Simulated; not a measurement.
**AlP across functionals**

```xyz
2
Lattice="0.0000 2.7255 2.7255 2.7255 0.0000 2.7255 2.7255 2.7255 0.0000" Properties=species:S:1:pos:R:3 pbc="T T T"
Al    0.0000    0.0000    0.0000
P     4.0882    4.0882    4.0882
```

Atoms are numbered in the order listed.

The cell is COD entry 9008831, as deposited and not checked against the literature; nothing was relaxed. It is an old determination, and later ones may differ.

One fixed cell is solved with several functionals by all-electron LAPW, scalar-relativistically. A positive pressure means that the functional wants a larger cell.

Sampling and basis: a Γ-centred 12×12×12 k mesh, Fermi–Dirac smearing of 0.03 eV, basis error target 0.5 meV/atom, no spin polarisation.

```json
{"setting": "PBE", "P (GPa)": "2.68", "gap over the k mesh and a high-symmetry path (eV)": "?", "lowest level at Γ above −25 eV, from the valence-band top or, without a gap, the Fermi level (eV)": "-11.53"}
{"setting": "LDA", "P (GPa)": "?", "gap over the k mesh and a high-symmetry path (eV)": "1.44", "lowest level at Γ above −25 eV, from the valence-band top or, without a gap, the Fermi level (eV)": "-11.54"}
{"setting": "PBEsol", "P (GPa)": "0.89", "gap over the k mesh and a high-symmetry path (eV)": "1.43", "lowest level at Γ above −25 eV, from the valence-band top or, without a gap, the Fermi level (eV)": "-11.56"}
{"setting": "r²SCAN", "P (GPa)": "1.38", "gap over the k mesh and a high-symmetry path (eV)": "1.90", "lowest level at Γ above −25 eV, from the valence-band top or, without a gap, the Fermi level (eV)": "-12.03"}
```

Q: Fill in "gap over the k mesh and a high-symmetry path (eV)" for the row "PBE".

A: 1.57.

Q: What belongs in the row "LDA", column "P (GPa)"?

A: -0.87.

Run times: 4 timed runs behind this (inputs of 2 atoms) took 16 to 20 s of wall time each, on one thread of Arm Neoverse V1 (where recorded). Launch command of the longest: `dft run input.yaml --threads 1 --pin off --max-ram 2048MiB --backend cpu --events-out ev --progress --plain --runs-dir out`. Some hosts were shared, so the times are rough. The program was a development build.
